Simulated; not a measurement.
Crystal: IrO2.

```
Ir O
1.0
     4.90337    0.00000    0.00000
     0.00000    4.90337    0.00000
     0.00000    0.00000    4.90337
Ir O
4 8
Direct
  0.00000 0.00000 0.00000
  0.00000 0.50000 0.50000
  0.50000 0.00000 0.50000
  0.50000 0.50000 0.00000
  0.34987 0.34987 0.34987
  0.65013 0.84987 0.15013
  0.15013 0.65013 0.84987
  0.84987 0.15013 0.65013
  0.65013 0.65013 0.65013
  0.34987 0.15013 0.84987
  0.84987 0.34987 0.15013
  0.15013 0.84987 0.34987
```

Measurements of this composition are mostly on another form, of space group No. 136.

| Property | Result |
| --- | --- |
| Program | unnamed code |
| Task | relaxation of cell and atoms |
| Functional | PBEsol |
| Dispersion | D4 |
| Potentials or basis | built-in PAW |
| Cutoff | 420 eV (not typed: the program's choice for these potentials) |
| k mesh | 6 × 6 × 6 |
| Occupations | fermi-dirac, width 0.05 eV |
| Spin | no spin polarisation |

At the start: volume 9.82 Å³/atom.

Q: Where does the relaxation end?

A: It ends after 6 steps and the volume is 9.49 Å³/atom (-3.4 %); space group Pa-3 (No. 205, to 0.05 Å).

Step by step:
```csv
step,energy change (eV),largest force (eV/Å),volume (Å³)
1,0.0000,0.0846,117.89
2,-0.1594,0.0243,113.85
3,-0.1590,0.0023,114.03
4,-0.1402,0.0021,114.03
5,-0.1409,0.0002,113.93
6,-0.1405,0.0002,113.93
```

Final structure:
```cif
data_structure
_symmetry_space_group_name_H-M 'P 1'
_symmetry_Int_Tables_number 1
_cell_length_a 4.8478
_cell_length_b 4.8478
_cell_length_c 4.8478
_cell_angle_alpha 90.000
_cell_angle_beta 90.000
_cell_angle_gamma 90.000
_cell_volume 113.93
loop_
_atom_site_label
_atom_site_type_symbol
_atom_site_fract_x
_atom_site_fract_y
_atom_site_fract_z
_atom_site_occupancy
Ir1 Ir 0.00000 0.00000 0.00000 1
Ir2 Ir 0.00000 0.50000 0.50000 1
Ir3 Ir 0.50000 0.00000 0.50000 1
Ir4 Ir 0.50000 0.50000 0.00000 1
O1 O 0.34961 0.34961 0.34961 1
O2 O 0.65039 0.84961 0.15039 1
O3 O 0.15039 0.65039 0.84961 1
O4 O 0.84961 0.15039 0.65039 1
O5 O 0.65039 0.65039 0.65039 1
O6 O 0.34961 0.15039 0.84961 1
O7 O 0.84961 0.34961 0.15039 1
O8 O 0.15039 0.84961 0.34961 1
```

Caveat: the plane-wave basis is chosen anew once the cell has moved, so the energies of steps on either side of that aren't comparable; the pressure holds a Pulay correction of +0.9 GPa for the finite cutoff; pairwise dispersion overbinds metals, which lowers pressure and volume; the PAW data sets come from PBE, with cores solved anew for the run's functional, which leaves a small shift of forces and pressure.

Cost: a run of the PBEsol+D4 cell relaxation behind this (12 atoms in its input) took 25 s (wall time) on 4 threads of Arm Neoverse V1, with a peak memory of 0.58 GiB. Command: `dft run input.yaml --threads 4 --pin off --max-ram 11264MiB --backend cpu --events-out ev --progress --plain --runs-dir out`. The host was shared, so the time is rough. The program was a development build.
